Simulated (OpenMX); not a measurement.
# BaTiO3 (P4mm) in OpenMX: notebook

Runs on BaTiO3. Level: PBE. Tasks: band structure.

Program: OpenMX 3.8.5. These are calculated values, not measurements. Logs are shortened: lines on timing, memory, paths and dates and some standing lists are left out, and cuts for length are marked.

## Step 1: The structure

The structure is tetragonal, space group P4mm (No. 99). Conventional cell: a = 3.840 Å, b = 3.840 Å, c = 4.018 Å, α = 90.00°, β = 90.00°, γ = 90.00°. Ba (site symmetry 4mm) is surrounded by 12 O at 2.72 to 2.83 Å. Ti (site symmetry 4mm) has 6 O at 1.89 to 2.13 Å as nearest neighbours. Around O (site symmetry 2mm) lie 2 Ti at 1.92 Å. O (site symmetry 4mm) is surrounded by 2 Ti at 1.89 to 2.13 Å.

## Step 2: Band structure, PBE

The input, BaTiO3.dat:

```
System.CurrrentDirectory             ./
System.Name                          BaTiO3
DATA.PATH                            ./DFT_DATA13
level.of.stdout                      1
level.of.fileout                     0
Species.Number                       3
<Definition.of.Atomic.Species
  Ba  Ba10.0-s3p2d2          Ba_PBE13
  Ti  Ti7.0-s3p2d2           Ti_PBE13
  O   O6.0-s2p2d1            O_PBE13
Definition.of.Atomic.Species>

Atoms.Number                         5
Atoms.SpeciesAndCoordinates.Unit     FRAC
<Atoms.SpeciesAndCoordinates
    1  Ba    0.0000000000    0.0000000000    0.0000000000   5.000  5.000
    2  Ti    0.5000000000    0.5000000000    0.4900000000   6.000  6.000
    3  O     0.0000000000    0.5000000000    0.5170000000   3.000  3.000
    4  O     0.5000000000    0.0000000000    0.5170000000   3.000  3.000
    5  O     0.5000000000    0.5000000000    0.0190000000   3.000  3.000
Atoms.SpeciesAndCoordinates>

Atoms.UnitVectors.Unit               Ang
<Atoms.UnitVectors
     3.8398080000    0.0000000000    0.0000000000
     0.0000000000    3.8398080000    0.0000000000
     0.0000000000    0.0000000000    4.0180000000
Atoms.UnitVectors>

scf.XcType                           GGA-PBE
scf.SpinPolarization                 off
scf.ElectronicTemperature            580.226
scf.energycutoff                     400.0
scf.maxIter                          100
scf.EigenvalueSolver                 band
scf.Kgrid                            5 5 5
scf.Mixing.Type                      rmm-diisk
scf.Init.Mixing.Weight               0.05
scf.Min.Mixing.Weight                0.001
scf.Max.Mixing.Weight                0.3
scf.Mixing.History                   25
scf.Mixing.StartPulay                8
scf.criterion                        1.0e-8
scf.stress.tensor                    on
MD.Type                              nomd
Band.dispersion                      on
Band.Nkpath                          9
<Band.kpath
    6   0.000000  0.000000  0.000000    0.000000  0.500000  0.000000  G X
    6   0.000000  0.500000  0.000000    0.500000  0.500000  0.000000  X M
    9   0.500000  0.500000  0.000000    0.000000  0.000000  0.000000  M G
    6   0.000000  0.000000  0.000000    0.000000  0.000000  0.500000  G Z
    6   0.000000  0.000000  0.500000    0.000000  0.500000  0.500000  Z R
    6   0.000000  0.500000  0.500000    0.500000  0.500000  0.500000  R A
    9   0.500000  0.500000  0.500000    0.000000  0.000000  0.500000  A Z
    6   0.000000  0.500000  0.000000    0.000000  0.500000  0.500000  X R
    6   0.500000  0.500000  0.000000    0.500000  0.500000  0.500000  M A
Band.kpath>
```

Potentials or basis: OpenMX 2013 PBE set, Ba10.0-s3p2d2, Ti7.0-s3p2d2, O6.0-s2p2d1, grid cutoff 400 Ry.

The run is started by

```sh
> openmx BaTiO3.dat -nt 1 > BaTiO3.std
```

BaTiO3.out:

```text
Required cutoff energy (Ryd) for 3D-grids = 400.0000
      Used cutoff energy (Ryd) for 3D-grids = 379.5842, 379.5842, 394.4252
  Num. of grids of a-, b-, and c-axes = 45, 45, 48

  Num.Grid1.    45
  Num.Grid2.    45
  Num.Grid3.    48

  Cell_Volume =    399.784045077978 (Bohr^3)
  GridVol     =      0.004113004579 (Bohr^3)
  Cell vectors (bohr) of the grid cell (gtv)
    gtv_a =  0.161248554861,  0.000000000000,  0.000000000000
    gtv_b =  0.000000000000,  0.161248554861,  0.000000000000
    gtv_c =  0.000000000000,  0.000000000000,  0.158185812961
    |gtv_a| =  0.161248554861
    |gtv_b| =  0.161248554861
    |gtv_c| =  0.158185812961

***********************************************************

***********************************************************
                  SCF history at MD= 1
***********************************************************

   SCF=   1  NormRD=  1.000000000000  Uele= -36.091320340817
   SCF=   2  NormRD=  4.185635673331  Uele= -35.967395418203
   SCF=   3  NormRD=  4.151715424076  Uele= -35.962019338767
   SCF=   4  NormRD=  1.917851275707  Uele= -35.662699707040
   SCF=   5  NormRD=  0.694985459768  Uele= -35.487507158368
   SCF=   6  NormRD=  0.530292382262  Uele= -35.342445320320
   SCF=   7  NormRD=  0.375301355467  Uele= -35.228238798224
   SCF=   8  NormRD=  0.272321976324  Uele= -35.172022537162
   SCF=   9  NormRD=  0.067004081934  Uele= -35.081087112950
   SCF=  10  NormRD=  0.035663768258  Uele= -35.086629644023
   SCF=  11  NormRD=  0.002364151952  Uele= -35.076974768609
   SCF=  12  NormRD=  0.000336882991  Uele= -35.076668189503
   SCF=  13  NormRD=  0.000545996263  Uele= -35.076608817409
   SCF=  14  NormRD=  0.000052497794  Uele= -35.076609564336
   SCF=  15  NormRD=  0.000012131425  Uele= -35.076627107882
   SCF=  16  NormRD=  0.000001983653  Uele= -35.076628952242
   SCF=  17  NormRD=  0.000000355284  Uele= -35.076628352678
   SCF=  18  NormRD=  0.000000075582  Uele= -35.076628320295
   SCF=  19  NormRD=  0.000000019598  Uele= -35.076628321598

***********************************************************
        Total energy (Hartree) at MD = 1
***********************************************************

  Uele.        -35.076628321598

  Ukin.         65.676390977247
  UH0.       -2779.351317455333
  UH1.           0.090685013222
  Una.         -89.900221132154
  Unl.          17.527473705081
  Uxc0.        -13.060840504365
  Uxc1.        -13.060840504365
  Ucore.      2676.626787891939
  Uhub.          0.000000000000
  Ucs.           0.000000000000
  Uzs.           0.000000000000
  Uzo.           0.000000000000
  Uef.           0.000000000000
  UvdW           0.000000000000
  Utot.       -135.451882008728

  Note:
[... 19 lines left out ...]
  (see also PRB 72, 045121(2005) for the energy contributions)

  Chemical potential (Hartree)      -0.330546349287

***********************************************************
           Eigenvalues (Hartree) of SCF KS-eq.
***********************************************************

   Chemical Potential (Hatree) =  -0.33054634928703
   Number of States            =  40.00000000000002
   Eigenvalues
              Up-spin           Down-spin

   kloop=0
   k1=  -0.40000 k2=  -0.40000 k3=  -0.40000

    1   -2.43414838310434  -2.43414838310434
    2   -1.56879302762739  -1.56879302762739
    3   -1.56865645019605  -1.56865645019605
    4   -1.56670653188971  -1.56670653188971
    5   -1.26090457081994  -1.26090457081994
    6   -0.96588809702140  -0.96588809702140
[... 49 lines left out ...]
   25   -0.05735963517146  -0.05735963517146
   26   -0.04396144242922  -0.04396144242922
   [... 51 higher levels ...]

   [... 60 further k-points ...]

   kloop=62
   k1=   0.00000 k2=  -0.00000 k3=   0.00000

    1   -2.43411614406662  -2.43411614406662
    2   -1.56158467286338  -1.56158467286338
    3   -1.56158466405438  -1.56158466405438
    4   -1.56075624917908  -1.56075624917908
    5   -1.27463372751054  -1.27463372751054
    6   -0.99641481139134  -0.99641481139134
[... 18 lines left out ...]
   25   -0.19808507241203  -0.19808507241203
   26   -0.18383500353923  -0.18383500353923
   [... 51 higher levels ...]

***********************************************************
                   Mulliken populations
***********************************************************

  Total spin moment (muB)   0.000000000

                    Up spin      Down spin     Sum           Diff
      1   Ba      4.316723602  4.316723602   8.633447205   0.000000000
      2   Ti      5.965461854  5.965461854  11.930923708   0.000000000
      3    O      3.236144532  3.236144532   6.472289064   0.000000000
      4    O      3.236144361  3.236144361   6.472288723   0.000000000
      5    O      3.245525650  3.245525650   6.491051300   0.000000000

 Sum of MulP: up   =    20.00000 down          =    20.00000
              total=    40.00000 ideal(neutral)=    40.00000

  Decomposed Mulliken populations

    1   Ba          Up spin      Down spin     Sum           Diff
            multiple
  s           0    1.013231367  1.013231367   2.026462734   0.000000000
   sum over m      1.013231367  1.013231367   2.026462734   0.000000000
  s           1    0.068211964  0.068211964   0.136423928   0.000000000
   sum over m      0.068211964  0.068211964   0.136423928   0.000000000
  s           2   -0.001032009 -0.001032009  -0.002064018   0.000000000
   sum over m     -0.001032009 -0.001032009  -0.002064018   0.000000000
   sum over m+mul  1.080411322  1.080411322   2.160822644   0.000000000
  px          0    1.016544354  1.016544354   2.033088708   0.000000000
  py          0    1.016544218  1.016544218   2.033088436   0.000000000
  pz          0    1.023365267  1.023365267   2.046730533   0.000000000
   sum over m      3.056453838  3.056453838   6.112907677   0.000000000
  px          1    0.011005730  0.011005730   0.022011461   0.000000000
  py          1    0.011005902  0.011005902   0.022011804   0.000000000
  pz          1    0.011862823  0.011862823   0.023725647   0.000000000
[... 106 lines left out ...]
   sum over m      2.333872538  2.333872538   4.667745076   0.000000000
  px          1    0.008971155  0.008971155   0.017942310   0.000000000
  py          1    0.008971171  0.008971171   0.017942342   0.000000000
  pz          1    0.012339440  0.012339440   0.024678880   0.000000000
   sum over m      0.030281766  0.030281766   0.060563532   0.000000000
   sum over m+mul  2.364154304  2.364154304   4.728308608   0.000000000
  d3z^2-r^2   0    0.001015388  0.001015388   0.002030776   0.000000000
  dx^2-y^2    0   -0.000773012 -0.000773012  -0.001546025   0.000000000
  dxy         0   -0.000832924 -0.000832924  -0.001665849   0.000000000
  dxz         0    0.000083330  0.000083330   0.000166659   0.000000000
  dyz         0    0.000083329  0.000083329   0.000166658   0.000000000
   sum over m     -0.000423890 -0.000423890  -0.000847781   0.000000000
   sum over m+mul -0.000423890 -0.000423890  -0.000847781   0.000000000

***********************************************************
       xyz-coordinates (Ang) and forces (Hartree/Bohr)
***********************************************************

<coordinates.forces
  5
    1    Ba     0.00000   0.00000   0.00000   0.000000000947 -0.000000000230  0.001956901526
    2    Ti     1.91990   1.91990   1.96882   0.000000005380 -0.000000001753 -0.008736121413
    3     O     0.00000   1.91990   2.07731  -0.000000003275  0.000000001380  0.002253183068
    4     O     1.91990   0.00000   2.07731  -0.000000001689  0.000000001545  0.002252934325
    5     O     1.91990   1.91990   0.07634  -0.000000001369 -0.000000000945  0.002366480811
coordinates.forces>

***********************************************************
       Fractional coordinates of the final structure
***********************************************************

     1     Ba     0.00000000000000   0.00000000000000   0.00000000000000
     2     Ti     0.50000000000000   0.50000000000000   0.49000000000000
     3      O     0.00000000000000   0.50000000000000   0.51700000000000
     4      O     0.50000000000000   0.00000000000000   0.51700000000000
     5      O     0.50000000000000   0.50000000000000   0.01900000000000
```

Wall time 9.8 min (1 thread of Intel Xeon 6975P-C (Granite Rapids), shared host); peak memory 1.9 GiB.

Results:

```yaml
Free_energy: -3685.8335 eV
Pressure: 22.2 GPa
Largest_force: 0.449 eV/Å
Band_gap_on_the_k_mesh: 1.79 eV, indirect (least direct gap 1.92 eV)
Band_gap_along_the_path: 1.61 eV, indirect (least direct gap 1.92 eV)
Mulliken_charges: Ba +1.37; Ti +0.07; O -0.47, -0.49 e
```

Forces in eV/Å, atoms in the order of the input:
```
Ba   0.000  0.000  0.101
Ti   0.000  0.000 -0.449
O    0.000  0.000  0.116
O    0.000  0.000  0.116
O    0.000  0.000  0.122
```

Levels at the corners of the path, in eV from the valence-band top:
```csv
point,band 18,band 19,band 20,band 21,band 22,band 23
Γ,-0.40,-0.32,-0.32,1.61,1.85,1.85
X,-2.02,-1.13,-0.95,2.10,3.96,3.96
M,-0.64,-0.64,-0.21,3.82,3.82,4.27
Γ,-0.40,-0.32,-0.32,1.61,1.85,1.85
Z,-1.90,-0.76,-0.76,1.88,3.65,3.65
R,-0.94,-0.90,-0.46,3.49,3.82,4.04
A,-0.12,-0.12,0.00,4.46,4.46,4.68
Z|X,-1.90,-0.76,-0.76,1.88,3.65,3.65
R|M,-0.94,-0.90,-0.46,3.49,3.82,4.04
A,-0.12,-0.12,0.00,4.46,4.46,4.68
```

Caveat: Mulliken charges move with the basis; spin-orbit coupling is left out, which moves the levels of the heavy elements; the mesh misses the band edges, which the band path finds closer together; the basis of atomic orbitals isn't converged, which shifts pressures, moduli and gaps.

## Step 3: Band structure, PBE

This run uses another cell than the first one, of 12.35 Å³/atom, 1.042 times its volume.

BaTiO3.dat, as its differences from that of step 2:

```diff
@@ -24,4 +24,4 @@
 <Atoms.UnitVectors
-     3.8398080000    0.0000000000    0.0000000000
-     0.0000000000    3.8398080000    0.0000000000
+     3.9198040000    0.0000000000    0.0000000000
+     0.0000000000    3.9198040000    0.0000000000
      0.0000000000    0.0000000000    4.0180000000
```

Potentials or basis: OpenMX 2013 PBE set, Ba10.0-s3p2d2, Ti7.0-s3p2d2, O6.0-s2p2d1, grid cutoff 400 Ry.

The run is started by

```sh
> openmx BaTiO3.dat -nt 1 > BaTiO3.std
```

It took 9.6 min on 1 thread of Intel Xeon 6975P-C (Granite Rapids), shared host; peak memory 2 GiB.

Results (log left out):

```
Free energy             : -3686.1404 eV
Pressure                : 12.0 GPa
Largest force           : 0.423 eV/Å
Band gap on the k mesh  : 1.67 eV, indirect (least direct gap 1.85 eV)
Band gap along the path : 1.51 eV, indirect (least direct gap 1.85 eV)
Mulliken charges        : Ba +1.36; Ti +0.07; O -0.48 e
```

Forces in eV/Å, atoms in the order of the input:
```
Ba   0.000  0.000  0.091
Ti   0.000  0.000 -0.423
O    0.000  0.000  0.056
O    0.000  0.000  0.056
O    0.000  0.000  0.222
```

Levels at the corners of the path, in eV from the valence-band top:
```
point  band 18  band 19  band 20  band 21  band 22  band 23
    Γ    -0.40    -0.34    -0.34     1.51     1.77     1.77
    X    -1.94    -1.10    -0.95     1.98     3.65     3.67
    M    -0.80    -0.80    -0.22     3.54     3.54     3.96
    Γ    -0.40    -0.34    -0.34     1.51     1.77     1.77
    Z    -2.02    -0.78    -0.78     1.77     3.54     3.54
    R    -0.89    -0.86    -0.37     3.40     3.53     3.83
    A    -0.10    -0.10     0.00     4.21     4.21     4.32
  Z|X    -2.02    -0.78    -0.78     1.77     3.54     3.54
  R|M    -0.89    -0.86    -0.37     3.40     3.53     3.83
    A    -0.10    -0.10     0.00     4.21     4.21     4.32
```

Caveat: Mulliken charges move with the basis; spin-orbit coupling is left out, which moves the levels of the heavy elements; the mesh misses the band edges, which the band path finds closer together; the basis of atomic orbitals isn't converged, which shifts pressures, moduli and gaps.

## Step 4: Band structure, PBE

This run uses another cell than the first one, of 12.86 Å³/atom, 1.085 times its volume.

BaTiO3.dat, as its differences from that of step 3:

```diff
@@ -24,4 +24,4 @@
 <Atoms.UnitVectors
-     3.9198040000    0.0000000000    0.0000000000
-     0.0000000000    3.9198040000    0.0000000000
+     3.9998000000    0.0000000000    0.0000000000
+     0.0000000000    3.9998000000    0.0000000000
      0.0000000000    0.0000000000    4.0180000000
```

Potentials or basis: OpenMX 2013 PBE set, Ba10.0-s3p2d2, Ti7.0-s3p2d2, O6.0-s2p2d1, grid cutoff 400 Ry.

The run is started by

```sh
> openmx BaTiO3.dat -nt 1 > BaTiO3.std
```

BaTiO3.out:

```text
Required cutoff energy (Ryd) for 3D-grids = 400.0000
      Used cutoff energy (Ryd) for 3D-grids = 398.0228, 398.0228, 394.4252
  Num. of grids of a-, b-, and c-axes = 48, 48, 48

  Num.Grid1.    48
  Num.Grid2.    48
  Num.Grid3.    48

  Cell_Volume =    433.793451690515 (Bohr^3)
  GridVol     =      0.003922466830 (Bohr^3)
  Cell vectors (bohr) of the grid cell (gtv)
    gtv_a =  0.157469291857,  0.000000000000,  0.000000000000
    gtv_b =  0.000000000000,  0.157469291857,  0.000000000000
    gtv_c =  0.000000000000,  0.000000000000,  0.158185812961
    |gtv_a| =  0.157469291857
    |gtv_b| =  0.157469291857
    |gtv_c| =  0.158185812961

***********************************************************

[... 317 lines left out ...]
   sum over m      0.023047588  0.023047588   0.046095177   0.000000000
   sum over m+mul  2.354506632  2.354506632   4.709013263   0.000000000
  d3z^2-r^2   0    0.000947380  0.000947380   0.001894760   0.000000000
  dx^2-y^2    0   -0.000654326 -0.000654326  -0.001308652   0.000000000
  dxy         0   -0.000823336 -0.000823336  -0.001646671   0.000000000
  dxz         0    0.000146126  0.000146126   0.000292253   0.000000000
  dyz         0    0.000146127  0.000146127   0.000292253   0.000000000
   sum over m     -0.000238028 -0.000238028  -0.000476057   0.000000000
   sum over m+mul -0.000238028 -0.000238028  -0.000476057   0.000000000

***********************************************************
       xyz-coordinates (Ang) and forces (Hartree/Bohr)
***********************************************************

<coordinates.forces
  5
    1    Ba     0.00000   0.00000   0.00000   0.000000000807 -0.000000000197  0.001378129590
    2    Ti     1.99990   1.99990   1.96882   0.000000005490 -0.000000001534 -0.008686859167
    3     O     0.00000   1.99990   2.07731  -0.000000002678  0.000000000906  0.000378189178
    4     O     1.99990   0.00000   2.07731  -0.000000001199  0.000000001150  0.000377995743
    5     O     1.99990   1.99990   0.07634  -0.000000002436 -0.000000000324  0.006293513258
coordinates.forces>

***********************************************************
       Fractional coordinates of the final structure
***********************************************************

     1     Ba     0.00000000000000   0.00000000000000   0.00000000000000
     2     Ti     0.50000000000000   0.50000000000000   0.49000000000000
     3      O     0.00000000000000   0.50000000000000   0.51700000000000
     4      O     0.50000000000000   0.00000000000000   0.51700000000000
     5      O     0.50000000000000   0.50000000000000   0.01900000000000
```

Wall time 9 min (1 thread of Intel Xeon 6975P-C (Granite Rapids), shared host); peak memory 1.9 GiB.

What came out:

```yaml
Free_energy: -3686.2707 eV
Pressure: 3.9 GPa
Largest_force: 0.447 eV/Å
Band_gap_on_the_k_mesh: 1.55 eV, indirect (least direct gap 1.77 eV)
Band_gap_along_the_path: 1.41 eV, indirect (least direct gap 1.77 eV)
Mulliken_charges: Ba +1.35; Ti +0.08; O -0.48 e
```

Forces on the atoms (eV/Å):
```
Ba   0.000  0.000  0.071
Ti   0.000  0.000 -0.447
O    0.000  0.000  0.019
O    0.000  0.000  0.019
O    0.000  0.000  0.324
```

Levels at the corners of the path, in eV from the valence-band top:
| point | band 18 | band 19 | band 20 | band 21 | band 22 | band 23 |
| --- | --- | --- | --- | --- | --- | --- |
| Γ | -0.40 | -0.36 | -0.36 | 1.41 | 1.70 | 1.70 |
| X | -1.86 | -1.06 | -0.95 | 1.88 | 3.35 | 3.39 |
| M | -0.94 | -0.94 | -0.24 | 3.28 | 3.28 | 3.66 |
| Γ | -0.40 | -0.36 | -0.36 | 1.41 | 1.70 | 1.70 |
| Z | -2.00 | -0.79 | -0.79 | 1.65 | 3.42 | 3.42 |
| R | -0.85 | -0.83 | -0.32 | 3.25 | 3.30 | 3.65 |
| A | -0.08 | -0.08 | 0.00 | 3.98 | 3.98 | 3.99 |
| Z|X | -2.00 | -0.79 | -0.79 | 1.65 | 3.42 | 3.42 |
| R|M | -0.85 | -0.83 | -0.32 | 3.25 | 3.30 | 3.65 |
| A | -0.08 | -0.08 | 0.00 | 3.98 | 3.98 | 3.99 |

Caveat: Mulliken charges move with the basis; spin-orbit coupling is left out, which moves the levels of the heavy elements; the mesh misses the band edges, which the band path finds closer together; the basis of atomic orbitals isn't converged, which shifts pressures, moduli and gaps.

## Step 5: Summary

```csv
cell,gap on the mesh (eV),pressure (GPa),largest force (eV/Å)
"P4mm, 11.85 Å³/atom",1.79,22.2,0.45
"P4mm, 12.35 Å³/atom",1.67,12.0,0.42
"P4mm, 12.86 Å³/atom",1.55,3.9,0.45
```

Alike in all rows: task band structure; level PBE; potentials or basis OpenMX 2013 PBE set, Ba10.0-s3p2d2, Ti7.0-s3p2d2, O6.0-s2p2d1, grid cutoff 400 Ry; no spin polarisation; k mesh 5 × 5 × 5; smearing fermi-dirac 0.05 eV.

Caveats: spin-orbit coupling is left out, which moves the levels of the heavy elements; the mesh misses the band edges, which the band path finds closer together; the basis of atomic orbitals isn't converged, which shifts pressures, moduli and gaps.

Absolute energies hang on the potentials; compare differences alone.
